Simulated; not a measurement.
A relaxation computed with an electronic-structure code, from input to last step.

```yaml
crystal:
  lattice:
    - [-3.2586251856, 3.2586251856, 2.5703452717]
    - [3.2586251856, -3.2586251856, 2.5703452717]
    - [3.2586251856, 3.2586251856, -2.5703452717]
  atoms:
    - { symbol: Hf, position: [0.8431026419, 0.6568973581, 0.5] }
    - { symbol: Hf, position: [0.3431026419, 0.8431026419, 0.1862052838] }
    - { symbol: Hf, position: [0.1568973581, 0.3431026419, 0.5] }
    - { symbol: Hf, position: [0.6568973581, 0.1568973581, 0.8137947162] }
    - { symbol: Si, position: [0.75, 0.75, 0.0] }
    - { symbol: Si, position: [0.25, 0.25, 0.0] }
basis:
  ecutwfc: 420
kpoints:
  mp_grid: { grid: [10, 10, 10] }
hamiltonian:
  xc: pbe
scf:
  occupations: { method: gaussian, width: 0.1 }
output:
  forces: true
  stress: true
  eigenvalues: true
relax:
  adjacent_minimum: "off"
  f_tol: 0.01
  max_steps: 30
  cell: { stress_tol: 0.1, fix: [volume] }
```

```bash
dft run input.yaml --threads 1 --pin off --max-ram 2560MiB --backend cpu --events-out ev --progress --plain --runs-dir out
```

The calculation used an electronic-structure code, DFT PBE, scalar-relativistic, plane waves, PAW.

The volume is held at 0.97 times that of the relaxed cell.

Of 4 frames 3 are shown, positions in Å and forces in eV/Å; the SCF threshold varies from step to step. Steps run on the plane waves of an earlier cell, with a Pulay correction in the pressure. The basis is chosen afresh for the last frame, the zero of the energies, and at times for earlier ones too; energy and pressure step there, also at an unchanged geometry. The mark taken_back stands on steps that the optimiser undid.

```xyz
6
Lattice="-3.2586 3.2586 2.5703 3.2586 -3.2586 2.5703 3.2586 3.2586 -2.5703" Properties=species:S:1:pos:R:3:forces:R:3 pbc="T T T" step=1 free_energy_over_end_meV_per_atom=0.01 pressure_GPa=4.53
Hf    1.0225    2.2361    2.5703   -0.0108    0.0108    0.0000
Hf    2.2361   -1.0225    2.5703    0.0108    0.0108    0.0000
Hf    2.2361    1.0225    0.0000    0.0108   -0.0108    0.0000
Hf    1.0225    4.2812    0.0000   -0.0108   -0.0108    0.0000
Si    0.0000    0.0000    3.8555    0.0000    0.0000    0.0000
Si    0.0000    0.0000    1.2852    0.0000    0.0000    0.0000
6
Lattice="-3.2574 3.2574 2.5723 3.2574 -3.2574 2.5723 3.2574 3.2574 -2.5723" Properties=species:S:1:pos:R:3:forces:R:3 pbc="T T T" step=2 free_energy_over_end_meV_per_atom=0.10 pressure_GPa=4.51 taken_back
Hf    1.0188    2.2386    2.5723    0.0499   -0.0499    0.0000
Hf    2.2386   -1.0188    2.5723   -0.0499   -0.0499    0.0000
Hf    2.2386    1.0188    0.0000   -0.0499    0.0499    0.0000
Hf    1.0188    4.2762    0.0000    0.0499    0.0499    0.0000
Si    0.0000    0.0000    3.8584    0.0000    0.0000    0.0000
Si    0.0000    0.0000    1.2861    0.0000    0.0000    0.0000
6
Lattice="-3.2579 3.2579 2.5715 3.2579 -3.2579 2.5715 3.2579 3.2579 -2.5715" Properties=species:S:1:pos:R:3:forces:R:3 pbc="T T T" step=4 free_energy_over_end_meV_per_atom=0.00 pressure_GPa=4.52
Hf    1.0218    2.2361    2.5715   -0.0007    0.0007    0.0000
Hf    2.2361   -1.0218    2.5715    0.0007    0.0007    0.0000
Hf    2.2361    1.0218    0.0000    0.0007   -0.0007    0.0000
Hf    1.0218    4.2797    0.0000   -0.0007   -0.0007    0.0000
Si    0.0000    0.0000    3.8573    0.0000    0.0000    0.0000
Si    0.0000    0.0000    1.2858    0.0000    0.0000    0.0000
```

Spin–orbit coupling is left out, which can shift energies with elements as heavy as these.

Time and hardware: the PBE fixed-volume relaxation behind this (6 atoms in its input) took 3.3 min on one thread (processor not recorded). The program was a development build.
